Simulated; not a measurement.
CeThO4: relax at fixed volume, PBE (computed with an electronic-structure code, plane waves, PAW)

```
CELL_PARAMETERS angstrom
3.92082 0.00000 0.00000
0.00000 3.92082 0.00000
0.00000 0.00000 5.54153
ATOMIC_POSITIONS crystal
Ce 0.50000 0.50000 0.50000
O 0.00000 0.50000 0.74629
O 0.50000 0.00000 0.25371
O 0.00000 0.50000 0.25371
O 0.50000 0.00000 0.74629
Th 0.00000 0.00000 0.00000
```

Run with:

```bash
dft run input.yaml --threads 8 --pin off --max-ram 12288MiB --backend cpu --events-out ev --progress --plain --runs-dir out
```

The input:

```yaml
crystal:
  lattice:
    - [3.920816974, 0.0, 0.0]
    - [0.0, 3.920816974, 0.0]
    - [0.0, 0.0, 5.5415346883]
  atoms:
    - { symbol: Ce, position: [0.5, 0.5, 0.5] }
    - { symbol: O, position: [0.0, 0.5, 0.7462871428] }
    - { symbol: O, position: [0.5, 0.0, 0.2537128572] }
    - { symbol: O, position: [0.0, 0.5, 0.2537128572] }
    - { symbol: O, position: [0.5, 0.0, 0.7462871428] }
    - { symbol: Th, position: [0.0, 0.0, 0.0] }
basis:
  ecutwfc: 420
  ecutrho_ratio: 4
kpoints:
  mp_grid: { grid: [6, 6, 4] }
hamiltonian:
  xc: pbe
scf:
  occupations: { method: gaussian, width: 0.05 }
output:
  forces: true
  stress: true
  eigenvalues: true
relax:
  f_tol: 0.01
  max_steps: 40
  cell: { stress_tol: 0.1, fix: [volume] }
```

Output (shortened):

```
band count auto-derived: 34 (N_el = 48.0; filled up to band 24; 30 by the electrons, moments and atoms)
Engine: dft, aarch64-unknown-linux-gnu
Crystal: 6 atoms, lattice volume = 85.189 Å³
Basis set: ecut = 420 eV, 1675 PW (Γ), exchange–correlation on 54×54×80 points (8 copies of the dense FFT grid, shifted against one another)
Bands: 34, of which v1, the nominal top of the filled ones, is band 24 counted from 1 (23 counted from 0)
Symmetry: 16 space group operations
Space group: P4/mmm (ITA 123), of the structure as read, at distance tolerance 4.4e-5 Å
k-points: 30 of 144
Initial wavefunctions: pseudopotential atomic-orbital guess
Functional: x = pbe(κ = 0.804, μ = 0.2195149727645171), c = pbe(β = 0.06672455060314922)
[…]
SCF 2 converged in 6 iterations: F = -22091.026990 eV  dr2 = 1.25e-10
SCF converged after 6 iterations
Free energy (F): -22091.026990 eV
Harris-Foulkes:  -22091.026990 eV  (|F-HF|=2.91e-11)
Internal energy: -22091.026990 eV  (E = F + TS)
E sigma→0 (E₀):  -22091.026990 eV
Fermi energy:    12.017006 eV
--- Forces (eV/Å), atoms counted from 1 ---
  atom   1  Ce    -0.00000000    -0.00000000    -0.00000000
  atom   2  O     -0.00000000     0.00000000    -0.00002707
  atom   3  O     -0.00000000     0.00000000     0.00002707
  atom   4  O      0.00000000     0.00000000     0.00002707
  atom   5  O      0.00000000     0.00000000    -0.00002707
  atom   6  Th    -0.00000000     0.00000000     0.00000000
--- Stress (GPa, compression-positive) ---
        0.005639       0.000000       0.000000
        0.000000       0.005639       0.000000
        0.000000       0.000000       0.011510
  P = ⅓ Tr σ = 0.0076 GPa (0.076 kbar)
--- Relaxed structure (1 steps of the walk, 1 accepted, 1 SCFs on fresh bases) ---
  F+E_penalty+E_count = -22091.02698955 eV   max|allowed force component| = 2.707e-5 eV/Å   (the final SCF, on the basis selected at the relaxed cell)
  cell:  # Å, volume = 85.1889 Å³
    - [3.920816974, 0.0, 0.0]
    - [0.0, 3.920816974, 0.0]
    - [0.0, 0.0, 5.5415346883]
  atoms:
    - { symbol: Ce, position: [0.49999999999999994, 0.49999999999999994, 0.5] }
    - { symbol: O, position: [0.0, 0.49999999999999994, 0.7462871428] }
    - { symbol: O, position: [0.49999999999999994, 0.0, 0.2537128572] }
    - { symbol: O, position: [0.0, 0.49999999999999994, 0.2537128572] }
    - { symbol: O, position: [0.49999999999999994, 0.0, 0.7462871428] }
    - { symbol: Th, position: [0.0, 0.0, 0.0] }
```

In short: gap on the mesh 1.67 eV; pressure 0.0 GPa; the cell vectors change by under 0.002 Å.

Time: 2.2 s on 8 threads of Arm Neoverse V1, with other jobs on the host, peak memory 0.56 GiB.

Caveats: its cell was relaxed in this study with PBE, without a dispersion term; spin–orbit coupling is left out; the structure was taken from the Materials Project database, whose cells are computed, and wasn't matched to a measured crystal.
